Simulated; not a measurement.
Method: DFT PBE, scalar-relativistic, plane waves, PAW.

Plane waves to 420 eV, a k mesh through Γ of 14×14×8 on the computed 2-atom cell and Gaussian smearing (0.10 eV); no spin polarisation.

Structure with the computed forces (eV/Å) in the last three columns:

```xyz
2
Lattice="2.8379 -0.0230 0.0530 -1.4389 2.4737 -0.0831 0.0794 -0.0980 4.4459" Properties=species:S:1:pos:R:3:forces:R:3 pbc="T T T" pressure_GPa=-5.35
Li    1.3732    0.8120    0.0555    0.0620   -0.0160   -0.2130
Pd    0.0789   -0.0518    2.1751   -0.0620    0.0160    0.2130
```

Stress tensor (GPa, compression positive):

```
-4.61  1.22 -0.52
 1.22 -4.45  0.53
-0.52  0.53 -6.98
```

Time and hardware: the PBE single point behind this (2 atoms in its input) needed 34 s of wall time on one thread (processor not recorded). The program was a development build.
